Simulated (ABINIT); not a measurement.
TaN in ABINIT: convergence with tolvrs

The system is TaN.

```
CELL_PARAMETERS angstrom
0.00000 2.17900 2.17900
2.17900 0.00000 2.17900
2.17900 2.17900 0.00000
ATOMIC_POSITIONS crystal
Ta 0.50000 0.50000 0.50000
N 0.00000 0.00000 0.00000
```

```yaml
Program: ABINIT 10.8.3 (patched build)
Task: single point
Functional: BLYP
Potentials_or_basis: SPMS NC PBE v1.0
Cutoff: 952 eV
k_mesh: 10 × 10 × 10
Occupations: fermi-dirac, width 0.1 eV
Spin: no spin polarisation
```

These are the settings of the first run; the series varies tolvrs, with any setting tied to it.

Hardware: 1 thread of Intel(R) Xeon(R) Platinum 8375C CPU @ 2.90GHz (Ice Lake), on a shared host.

```tsv
tolvrs	energy less the tightest run, at zero smearing (meV/atom)	pressure (GPa)	SCF cycles	CPU time (s)	peak memory (GiB)
0.01	0.00	26.42	6	21	0.07
0.001	0.00	26.27	7	19	0.07
0.0001	0.00	26.27	7	22	0.07
1e-05	0.00	26.30	8	24	0.07
1e-06	0.00	26.30	8	22	0.07
1e-08	0.00	26.30	10	26	0.07
1e-10	0.00	26.30	10	25	0.07
1e-13	0.00	26.30	12	33	0.07
```

Against the tightest run, the energy stays within 1 meV/atom from 0.01 on; the pressure stays within 0.1 GPa from 0.001 on. The tightest run that finished is the yardstick and may itself not be fully converged.

Caveat, for the tightest run too: so large a pressure means that the cell lies far from this level's equilibrium, or that cutoff or potentials fall short; the potentials were made for another functional, which shifts forces and pressure. Spin-orbit coupling is left out, which matters for the levels of Ta.
